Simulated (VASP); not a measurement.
Si2N2O, 10 atoms in the cell. The structure is orthorhombic, space group Cmc2_1 (No. 36). Conventional cell: a = 8.867 Å, b = 5.487 Å, c = 4.835 Å, α = 90.00°, β = 90.00°, γ = 90.00°. Si (site symmetry 1) has 1 O at 1.62 Å and 3 N at 1.71 to 1.72 Å as nearest neighbours. N (site symmetry 1) is surrounded by 3 Si at 1.71 to 1.72 Å. O (site symmetry m) is surrounded by 2 Si at 1.62 Å. The cell comes from a database or a generator and needn't be the stable form of this composition.

```yaml
Program: VASP 6.6.1
Task: Born charges and dielectric tensor
Functional: LDA
Potentials_or_basis: VASP PAW LDA potentials, release 64 (Si, N, O)
Cutoff: 600 eV
k_mesh: 4 × 4 × 4
Occupations: gaussian, width 0.02 eV
Spin: no spin polarisation
Further_INCAR_settings: ALGO = Fast; EDIFF = 1e-08; IBRION = 8; NSW = 1
```

Potentials or basis: VASP PAW LDA potentials, release 64 (Si, N, O).

Command:

```sh
$ cat potpaw_LDA.64/Si/POTCAR potpaw_LDA.64/N/POTCAR potpaw_LDA.64/O/POTCAR > POTCAR
$ mpirun -np 1 vasp_std > vasp.out
```

Hardware: 1 thread of AMD EPYC 9R45 (Zen 5), with other jobs on the host.

**Question.** Estimate the wall time of this run.

**Answer.** Wall time 30 min on 1 thread of AMD EPYC 9R45 (Zen 5), on a shared host, peak memory 0.55 GiB. Counts: scf iterations 264, k points 21.
